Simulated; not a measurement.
# LiAg: what the functional changes

How much do pressure and electronic structure of LiAg hang on the functional? The cell is held and solved under LDA, PBEsol, r²SCAN. Some runs scale the volume too.

Method: DFT, scalar-relativistic, functionals as named in each step.

**1. The structure to begin with**

Symmetry: Pm-3m, No. 221, cubic system. Conventional cell: a = 3.168 Å, b = 3.168 Å, c = 3.168 Å, α = 90.00°, β = 90.00°, γ = 90.00°. Li (site symmetry m-3m) is surrounded by 8 Ag at 2.74 Å. Ag (site symmetry m-3m) has 8 Li at 2.74 Å as nearest neighbours.

As a file:

```cif
data_structure
_symmetry_space_group_name_H-M 'P 1'
_symmetry_Int_Tables_number 1
_cell_length_a 3.1680
_cell_length_b 3.1680
_cell_length_c 3.1680
_cell_angle_alpha 90.000
_cell_angle_beta 90.000
_cell_angle_gamma 90.000
_cell_volume 31.79
loop_
_atom_site_label
_atom_site_type_symbol
_atom_site_fract_x
_atom_site_fract_y
_atom_site_fract_z
_atom_site_occupancy
Li1 Li 0.00000 0.00000 0.00000 1
Ag1 Ag 0.50000 0.50000 0.50000 1
```

Atoms are numbered in the order of the input: Li1, Ag2.

**2. LDA, LAPW**

File input.yaml:

```yaml
crystal:
  lattice:
    - [3.168, 0.0, 0.0]
    - [0.0, 3.168, 0.0]
    - [0.0, 0.0, 3.168]
  atoms:
    - { symbol: Li, position: [0.0, 0.0, 0.0] }
    - { symbol: Ag, position: [0.5, 0.5, 0.5] }
kpoints:
  mp_grid: { grid: [10, 10, 10] }
  band_path:
    path:
      - [0.0, 0.0, 0.0]
      - [0.0, 0.5, 0.0]
      - [0.5, 0.5, 0.0]
      - [0.0, 0.0, 0.0]
      - [0.5, 0.5, 0.5]
      - [0.0, 0.5, 0.0]
      - [0.5, 0.5, 0.5]
      - [0.5, 0.5, 0.0]
    npoints: 5
scf:
  occupations: { method: fermi_dirac, width: 0.05 }
hamiltonian:
  xc: lda
  pseudopotentials: { kind: all_electron, lapw: { basis_error: 0.001 } }
output:
  forces: true
  stress: true
  eigenvalues: true
```

**3. LDA, PAW**

input.yaml: that of step 2 with these lines changed.

```diff
@@ -25,3 +25,3 @@
   xc: lda
-  pseudopotentials: { kind: all_electron, lapw: { basis_error: 0.001 } }
+  pseudopotentials: { kind: paw }
 output:
@@ -30 +30,2 @@
   eigenvalues: true
+  efg: { contact_densities: true }
```

**4. PBEsol, LAPW**

input.yaml: that of step 3 with these lines changed.

```diff
@@ -24,4 +24,4 @@
 hamiltonian:
-  xc: lda
-  pseudopotentials: { kind: paw }
+  xc: pbesol
+  pseudopotentials: { kind: all_electron, lapw: { basis_error: 0.001 } }
 output:
@@ -30,2 +30 @@
   eigenvalues: true
-  efg: { contact_densities: true }
```

**5. PBEsol, PAW**

input.yaml: that of step 4 with these lines changed.

```diff
@@ -25,3 +25,3 @@
   xc: pbesol
-  pseudopotentials: { kind: all_electron, lapw: { basis_error: 0.001 } }
+  pseudopotentials: { kind: paw }
 output:
@@ -30 +30,2 @@
   eigenvalues: true
+  efg: { contact_densities: true }
```

**6. r²SCAN, LAPW**

input.yaml: that of step 5 with these lines changed.

```diff
@@ -24,4 +24,4 @@
 hamiltonian:
-  xc: pbesol
-  pseudopotentials: { kind: paw }
+  xc: r2scan
+  pseudopotentials: { kind: all_electron, lapw: { basis_error: 0.001 } }
 output:
@@ -30,2 +30 @@
   eigenvalues: true
-  efg: { contact_densities: true }
```

**7. r²SCAN, PAW**

input.yaml: that of step 6 with these lines changed.

```diff
@@ -25,3 +25,3 @@
   xc: r2scan
-  pseudopotentials: { kind: all_electron, lapw: { basis_error: 0.001 } }
+  pseudopotentials: { kind: paw }
 output:
@@ -30 +30,2 @@
   eigenvalues: true
+  efg: { contact_densities: true }
```

**8. r²SCAN, LAPW, volume × 1.04**

File input.yaml:

```yaml
crystal:
  lattice:
    - [3.2096889913, 0.0, 0.0]
    - [0.0, 3.2096889913, 0.0]
    - [0.0, 0.0, 3.2096889913]
  atoms:
    - { symbol: Li, position: [0.0, 0.0, 0.0] }
    - { symbol: Ag, position: [0.5, 0.5, 0.5] }
kpoints:
  mp_grid: { grid: [10, 10, 10] }
scf:
  occupations: { method: fermi_dirac, width: 0.05 }
hamiltonian:
  xc: r2scan
  pseudopotentials: { kind: all_electron, lapw: { basis_error: 0.001 } }
output:
  forces: true
  stress: true
  eigenvalues: true
```

**9. r²SCAN, PAW, volume × 1.04**

input.yaml: that of step 8 with these lines changed.

```diff
@@ -14,3 +14,3 @@
   xc: r2scan
-  pseudopotentials: { kind: all_electron, lapw: { basis_error: 0.001 } }
+  pseudopotentials: { kind: paw }
 output:
@@ -19 +19,2 @@
   eigenvalues: true
+  efg: { contact_densities: true }
```

(Steps that only read results are left out.)

Q: Predict the outcome of this session. Wanted: pressure, LDA; pressure, PBEsol; pressure, r²SCAN; pressure, r²SCAN, LAPW, volume × 1.04.

The runs gave:

| quantity | value |
| --- | --- |
| pressure, LDA (LAPW) | -5.46 GPa |
| pressure, PBEsol (LAPW) | -2.74 GPa |
| pressure, r²SCAN (LAPW) | -1.29 GPa |
| pressure, r²SCAN, LAPW, volume × 1.04 | -2.70 GPa |

**Reading.** LAPW pressures run LDA (-5.5 GPa) < PBEsol (-2.7 GPa) < r²SCAN (-1.3 GPa); a lower pressure means a smaller equilibrium volume. Over the pairs set side by side here (LDA, PBEsol, r²SCAN, r²SCAN), PAW stays within 0.01 GPa of LAPW.

Timing: 8 timed runs behind this (inputs of 2 atoms) took 3.6 to 10 s of wall time each (median 7.7 s), on one thread (processor not recorded). The program was a development build.
